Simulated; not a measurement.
**SCF convergence of W$_{2}$C against the mixing step**

Method: DFT PBE, scalar-relativistic, plane waves, PAW.

```
W C
1.0
     4.74019    0.00000    0.00000
     0.00000    5.29585    0.00000
     0.00000    0.00000    3.03365
W C
4 2
Direct
  0.25735 0.16001 0.50000
  0.75735 0.33999 0.00000
  0.24265 0.66001 0.00000
  0.74265 0.83999 0.50000
  0.00000 0.00000 0.00000
  0.50000 0.50000 0.50000
```

The plane-wave cutoff is 420 eV and the Γ-centred k-mesh is 8×8×12. The occupation rule is Gaussian smearing, 0.1 eV and the spin treatment is unpolarised.

Each run starts from superposed atomic densities and uses the program's default quasi-Newton mixer with a history of 8 with its automatic preconditioner, at most 120 iterations and the default threshold on the density residual; only the mixing step differs.

```csv
mixing step,iterations,converged,"density residual (eV) at iterations 1, 3, 5"
0.02,8,yes,15 0.12 0.00059
0.05,8,yes,15 0.12 0.00066
0.1,8,yes,15 0.12 0.00044
0.8,7,yes,15 0.053 4e-05
1,7,yes,15 0.043 3.7e-05
```

Cost: 5 runs of about 2.1 core-minutes in all, on Intel Xeon Platinum 8375C (Ice Lake) (shared hosts).